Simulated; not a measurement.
All numbers below come from DFT PBE, scalar-relativistic, plane waves, PAW. All cells share a 420 eV cutoff and Γ-centred k meshes spaced at most about 0.3 Å⁻¹ (about 0.25 or finer for metals, 2π included). No spin polarisation in the final relaxations.

These are static total energies at zero pressure.

Compare these two cells of Hf2Si, each relaxed at this level.

A.

```
Hf Si
1.0
     2.74138   -7.90062    0.00000
     2.74138    7.90062    0.00000
     0.00000    0.00000    2.94115
Hf Si
4 2
Direct
  0.75098 0.75098 0.00000
  0.24902 0.24902 0.00000
  0.68273 0.31727 0.00000
  0.31727 0.68273 0.00000
  0.85083 0.14917 0.00000
  0.14917 0.85083 0.00000
```

B.

```
Hf Si
1.0
    -3.29188    3.29188    2.59658
     3.29188   -3.29188    2.59658
     3.29188    3.29188   -2.59658
Hf Si
4 2
Direct
  0.84310 0.65690 0.50000
  0.34310 0.84310 0.18621
  0.15690 0.34310 0.50000
  0.65690 0.15690 0.81379
  0.75000 0.75000 0.00000
  0.25000 0.25000 0.00000
```

Question: Which is lower in energy, and by how much?

Answer: B is lower, by 0.94 eV/atom. A has space group Cmmm (No. 65), 21.2 Å³/atom and no gap on its mesh; B has space group I4/mcm (No. 140), 18.8 Å³/atom and no gap. Counting Si atoms around Hf (those within 1.25 times the shortest such distance or 1.15 times the sum of covalent radii; a slash parts the counts of unlike sites), A has Hf 2/3 and B has Hf 4. The denser one is the lower, and pressure would at first widen the difference. In A, around Hf on a site of symmetry 2mm lie 2 Si at 2.72 Å, 2 Hf at 2.73–2.75 Å, 2 Hf at 2.94 Å and 2 Hf at 3.20 Å; Hf on a site of symmetry m2m is surrounded by 3 Si at 2.66–2.79 Å, 2 Hf at 2.94 Å, 2 Hf at 3.20 Å and 2 Hf at 3.47 Å; around Si lie 5 Hf at 2.66–2.79 Å and 2 Si at 2.94 Å. In B, Hf is surrounded by 4 Si at 2.80 Å, 1 Hf at 2.92 Å, 2 Hf at 3.12 Å, 4 Hf at 3.32 Å and 4 Hf at 3.51 Å; Si is surrounded by 2 Si at 2.60 Å and 8 Hf at 2.80 Å. Origin: A was invented; B is a Materials Project cell, relaxed.

Spin–orbit coupling, which can matter for Hf, is left out. With atoms moved at random, I4/mcm came back. Other cells relaxed within their symmetry can be saddle points.

Of two of the runs behind this (PBE cell relaxation; inputs of 6 atoms), the shorter took 73 s of wall time and the longer 2.7 min, on one thread of AMD EPYC 9R45 (Zen 5). Launch command: `dft run input.yaml --threads 1 --pin off --max-ram 2560MiB --backend cpu --events-out ev --progress --plain --runs-dir out`. The hosts were shared with other jobs. The program was a development build.
